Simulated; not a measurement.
Computed with an electronic-structure code, not measured. Plane-wave DFT: an element X is put into a periodic supercell of the crystal below and the atoms relax. X is one of the candidates, and is told by the neutral defect's formation energy over the elements (uncorrected), its moments where the run had spin, and its relaxed neighbours, eight at most.

```
cell
1.0
     0.0000    2.1784    2.1784
     2.1784    0.0000    2.1784
     2.1784    2.1784    0.0000
Si C
1 1
Direct
  0.2500 0.2500 0.2500
  0.0000 0.0000 0.0000
```

| quantity | value |
| --- | --- |
| host atoms in supercell | 32 |
| functional | PBEsol |
| wave cutoff | 420 eV |
| k mesh | 2, 2, 2 |
| k shift | 0.5, 0.5, 0.5 mesh steps |
| gaussian smearing | 0.02 eV |
| start displacement | 0 angstrom |
| electrons started on | no chosen atoms |
| candidate elements | H, Ca, Se, Sr, Y, Zr |
| found formation energy | 2.275 eV |
| found largest move from host sites | 0.21 angstrom |

```tsv
supercell vector	supercell times a (host cell vectors)	supercell times b (host cell vectors)	supercell times c (host cell vectors)
A	1	1	-3
B	-3	1	1
C	1	1	1
```

```csv
change element,change kind,change place a (host cell vectors),change place b (host cell vectors),change place c (host cell vectors)
X,on Si,-1.75,1.25,0.25
```

```json
{"found neighbour element": "C", "found neighbour distance (angstrom)": "2.097"}
{"found neighbour element": "C", "found neighbour distance (angstrom)": "2.097"}
{"found neighbour element": "C", "found neighbour distance (angstrom)": "2.097"}
{"found neighbour element": "C", "found neighbour distance (angstrom)": "2.097"}
```

Task: Which element is X?

Result: Zr.

Caveats: the atoms kept the symmetry of the start, so a distorted state could lie lower; the supercell is small.

Cost: 4 timed runs behind this (inputs of 2 to 32 atoms) needed 1.1 to 10 s of wall time each, on 8 threads of Arm Neoverse V1. For example: PBEsol cell relaxation (2 atoms), 1.1 s; PBEsol single point (32 atoms), 1.9 s; PBEsol relaxation (32 atoms), 10 s. Launch command: `dft run input.yaml --threads 8 --pin off --max-ram 16384MiB --backend cpu --events-out ev --progress --plain --runs-dir out`. Each time covers all that its run computed. The machines were shared, and the program was a development build.
